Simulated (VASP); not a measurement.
Input of a VASP 6.6.1 run:

File INCAR:

```
PREC = Accurate
ENCUT = 520
EDIFF = 1E-7
ISMEAR = -1
SIGMA = 0.05
LREAL = F
LASPH = T
NELM = 80
ALGO = Normal
ISIF = 2
LWAVE = F
LCHARG = T
GGA = PS
LVHAR = T
NBANDS = 47
KPAR = 2
```

The input KPOINTS:

```
Automatic mesh
0
Gamma
  7 7 5
```

Contents of POSCAR:

```
Ti2Sn
1.0
    4.6530000000      0.0000000000      0.0000000000
   -2.3265000000      4.0296162038      0.0000000000
    0.0000000000      0.0000000000      5.7000000000
Sn Ti
2 4
Direct
    0.6666666667      0.3333333333      0.7500000000
    0.3333333333      0.6666666667      0.2500000000
    0.0000000000      0.0000000000      0.5000000000
    0.0000000000      0.0000000000      0.0000000000
    0.6666666667      0.3333333333      0.2500000000
    0.3333333333      0.6666666667      0.7500000000
```

Potentials or basis: VASP PAW PBE potentials, release 64 (Sn_d, Ti_sv).

Command:

```console
$ cat potpaw_PBE.64/Sn_d/POTCAR potpaw_PBE.64/Ti_sv/POTCAR > POTCAR
$ mpirun -np 2 vasp_std > vasp.out
```

Task: Estimate the pressure.

Result: -0.5 GPa.

Task: Estimate the band gap on the k mesh.

Result: 0.12 eV, indirect (least direct gap 0.13 eV).

Stress tensor (GPa, compression positive):
```
 1.86  0.00  0.00
 0.00  1.86  0.00
 0.00  0.00 -5.20
```

Caveat: the PAW data sets were made with another functional, which shifts forces and pressure a little; spin-orbit coupling is left out, which moves the levels of the heavy elements; an odd mesh through Γ misses points on the zone boundary, where band edges often lie.

Time and hardware: the PBEsol single point behind this (6 atoms in its input) took 57 s on 2 MPI ranks of AMD EPYC 9R45 (Zen 5). The host was shared with other jobs.
